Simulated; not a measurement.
Runs of the program on InTe. Symmetry: Fm-3m, No. 225, cubic system. Conventional cell: a = 6.160 Å, b = 6.160 Å, c = 6.160 Å, α = 90.00°, β = 90.00°, γ = 90.00°. Around Te (site symmetry m-3m) lie 6 In at 3.08 Å. In (site symmetry m-3m) is surrounded by 6 Te at 3.08 Å.

| task | level | potentials or basis | spin | cell | k mesh | cutoff (eV) | smearing | points for each segment of the path | driver | atoms under strain | mesh quality | gap on the mesh (eV) | pressure (GPa) |
| --- | --- | --- | --- | --- | --- | --- | --- | --- | --- | --- | --- | --- | --- |
| single point | HSE06 | built-in PAW | SOC, no magnetisation | as given | 4 × 4 × 4 | 420 | fermi-dirac 0.05 eV | - | - | - | coarse | none | (a) |
| relaxation of cell and atoms | revPBE | built-in PAW | off | relaxed | 8 × 8 × 8 | 420 | fermi-dirac 0.05 eV | - | - | - | not flagged | - | 0.0 |
| band structure | r2SCAN | built-in PAW | off | as given | 8 × 8 × 8 | 500 | fermi-dirac 0.05 eV | 14 | - | - | not flagged | none | 1.9 |
| elastic constants | PBEsol+D3(BJ) | NC | SOC, no magnetisation | as given | 6 × 6 × 6 | 1088 | cold 0.01 eV | - | chain | clamped | not flagged | none | -1.9 |
| band structure | RPBE | built-in PAW | off | as given | 8 × 8 × 8 | 420 | fermi-dirac 0.05 eV | 14 | - | - | not flagged | none | 4.7 |

**Question.** Estimate the missing entries.

**Answer.** (a) 1.0.

Caveats: some runs use coarse meshes; the PAW data sets come from PBE, with cores solved anew for the run's functional, which leaves a small shift of forces and pressure (some runs); spin-orbit coupling is left out, which moves the levels of the heavy elements (some runs); the thresholds are loose for stress (some runs); the plane-wave basis is chosen anew once the cell has moved, so the energies of steps on either side of that aren't comparable (some runs); elastic constants of metals need much finer meshes, so these are rough (some runs); pairwise dispersion overbinds metals, which lowers pressure and volume (some runs).

A k mesh can miss the band edges, and rows without SOC leave out spin-orbit coupling on In, Te.

A gap of «none» marks a metal or a gap under the smearing width.

Runs at the PBE level aren't shown here.

Wall time of the runs with 2 atoms in the input: RPBE band structure, 1.5 s; revPBE cell relaxation, 2.6 s; r2SCAN band structure, 4.1 s; PBEsol+D3(BJ) elastic-constant run with spin-orbit coupling, 42 s; HSE06 single point with spin-orbit coupling, 72 s. They ran on 2 threads of various AMD EPYC and Intel Xeon processors. Launch command of the longest: `dft run input.yaml --threads 2 --pin off --max-ram 5632MiB --backend cpu --events-out ev --progress --plain --runs-dir out`. This isn't a like-for-like benchmark. The hosts were shared with other jobs. The program was a development build.
